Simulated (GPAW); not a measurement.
# Li3Pd2: stm with PBE

Li3Pd2, a slab with vacuum:

```
CELL_PARAMETERS angstrom
2.76700 0.00000 0.00000
-1.38350 2.39629 0.00000
0.00000 0.00000 23.29800
ATOMIC_POSITIONS crystal
Li 0.66667 0.33333 0.32192
Pd 0.00000 0.00000 0.41096
Li 0.66667 0.33333 0.50000
Pd 0.00000 0.00000 0.58904
Li 0.66667 0.33333 0.67808
```

The cell isn't the ideal one: the (0 0 1) slab of LiPd, cut from the database cell, not relaxed.

| Item | Value |
| --- | --- |
| Program | GPAW 26.7.0 |
| Task | stm |
| Functional | PBE |
| Potentials or basis | GPAW PAW data sets (gpaw-data 1.2.1), other valence |
| Cutoff | 600 eV |
| Basis | pw |
| k mesh | 11 × 11 × 1 |
| Occupations | fermi-dirac, width 0.05 eV |
| Spin | no spin polarisation |
| Maxiter | 75 |
| Dipole layer | yes |
| Bias | -1 |
| Tip height | 4 |
| Mixer | pulay beta=0.25 nmaxold=5 weight=1.0 |
| Symmetry | point_group=False |
| Data set | Pd 10 |

```
Largest force                   : 0.317 eV/Å
Band gap on the k mesh          : none (metal or under the smearing width)
Dipole across the slab          : 0.00 e·Å
Work function of the upper face : 3.67 eV
Work function of the lower face : 3.67 eV
```

Forces in eV/Å, atoms in the order of the input:
```
Li   0.000  0.000  0.216
Pd   0.000  0.000 -0.317
Li   0.000  0.000  0.000
Pd   0.000  0.000  0.317
Li   0.000  0.000 -0.216
```

Levels at points of the mesh, in eV from the Fermi level:
| k point | band 9 | band 10 | band 11 | band 12 | band 13 | band 14 | band 15 | band 16 |
| --- | --- | --- | --- | --- | --- | --- | --- | --- |
| (0.00, 0.00, 0.00) | -2.33 | -1.30 | -1.16 | -1.16 | -1.14 | -1.14 | -0.20 | 0.63 |

Run time: 8.9 min on 1 thread of Arm Neoverse V2, with other jobs on the host, peak memory 0.44 GiB.
